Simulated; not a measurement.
# YN: the effect of functional

The system is YN.

```
Y N
1.0
     0.00000    2.48633    2.48633
     2.48633    0.00000    2.48633
     2.48633    2.48633    0.00000
Y N
1 1
Direct
  0.00000 0.00000 0.00000
  0.50000 0.50000 0.50000
```

The cell isn't the ideal one: volume scaled by 1.06.

Alike in all runs:

| Property | Result |
| --- | --- |
| Program | unnamed code |
| Task | single point |
| Potentials or basis | all-electron LAPW, scalar-relativistic |
| Basis error allowed | 0.001 eV/atom |
| k mesh | 9 × 9 × 9 |
| Occupations | fermi-dirac, width 0.05 eV |
| Spin | no spin polarisation |

| functional | cutoff | gap on the mesh (eV) | pressure (GPa) |
| --- | --- | --- | --- |
| LDA | 235 eV (chosen from the basis error) | 0.24 | -14.0 |
| PBEsol | 237 eV (chosen from the basis error) | 0.25 | -10.4 |
| r2SCAN | 237 eV (chosen from the basis error) | ? | ? |

**Question.** What does the run with functional r2SCAN give?

**Answer.** gap on the mesh 0.71 eV; pressure -7.2 GPa.

Caveats: an odd mesh through Γ misses points on the zone boundary, where band edges often lie.

Runs at the PBE level aren't shown here.

Wall times with 2 atoms in the input: PBEsol single point, 7 s; LDA single point, 7.4 s; r2SCAN single point, 9.3 s. They ran on one thread of AMD EPYC 7R43 (Zen 3). The times give a sense of scale, and aren't a controlled comparison. The hosts were shared with other jobs. The program was a development build.
